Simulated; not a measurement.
Simulated. Plane-wave DFT: an element X is put into a periodic supercell of the crystal below and the atoms relax. X is one of the candidates, and is told by the neutral defect's formation energy over the elements (uncorrected), its moments where the run had spin, and its relaxed neighbours, eight at most.

```
cell
1.0
    -3.3225    3.3225    3.0075
     3.3225   -3.3225    3.0075
     3.3225    3.3225   -3.0075
Hf Si O
2 2 8
Direct
  0.0000 0.0000 0.0000
  0.7500 0.2500 0.5000
  0.2500 0.7500 0.5000
  0.5000 0.5000 0.0000
  0.1347 0.3189 0.8158
  0.0689 0.7531 0.6842
  0.0689 0.3847 0.3158
  0.5031 0.3189 0.1842
  0.6811 0.4969 0.8158
  0.6153 0.9311 0.6842
  0.2469 0.9311 0.3158
  0.6811 0.8653 0.1842
```

host atoms in supercell: 36
functional: PBE
wave cutoff: 420 eV
k mesh: 2, 2, 2
k shift: 0, 0, 0 mesh steps
gaussian smearing: 0.02 eV
start displacement: 0 angstrom
electrons started on: no chosen atoms
candidate elements: H, N, P, Ti, Y, Zr
found formation energy: 0.131 eV
found largest move from host sites: 0.009 angstrom

| supercell vector | supercell times a (host cell vectors) | supercell times b (host cell vectors) | supercell times c (host cell vectors) |
| --- | --- | --- | --- |
| A | 0 | -1 | -1 |
| B | 1 | 0 | 1 |
| C | -2 | -1 | 0 |

| change element | change kind | change place a (host cell vectors) | change place b (host cell vectors) | change place c (host cell vectors) |
| --- | --- | --- | --- | --- |
| X | on Hf | 0 | 0 | 0 |

| found neighbour element | found neighbour distance (angstrom) |
| --- | --- |
| O | 2.142 |
| O | 2.142 |
| O | 2.142 |
| O | 2.142 |
| O | 2.285 |
| O | 2.285 |
| O | 2.285 |
| O | 2.285 |

Q: Which element is X?

A: Zr.

Caveats: the atoms kept the symmetry of the start, so a distorted state could lie lower; the supercell is small.

Time and hardware: 5 timed runs behind this (inputs of 12 to 36 atoms) took 2.7 to 10 s of wall time each (median 8.1 s), on 8 threads of Arm Neoverse V2. Of these: PBE single point (36 atoms), 2.7 s; PBE cell relaxation (2 runs, 12 atoms), 4.9 to 10 s each; PBE relaxation (36 atoms), 9.4 s. Launch command: `dft run input.yaml --threads 8 --pin off --max-ram 16384MiB --backend cpu --events-out ev --progress --plain --runs-dir out`. Each time covers all that its run computed. The machines were shared, and the program was a development build.
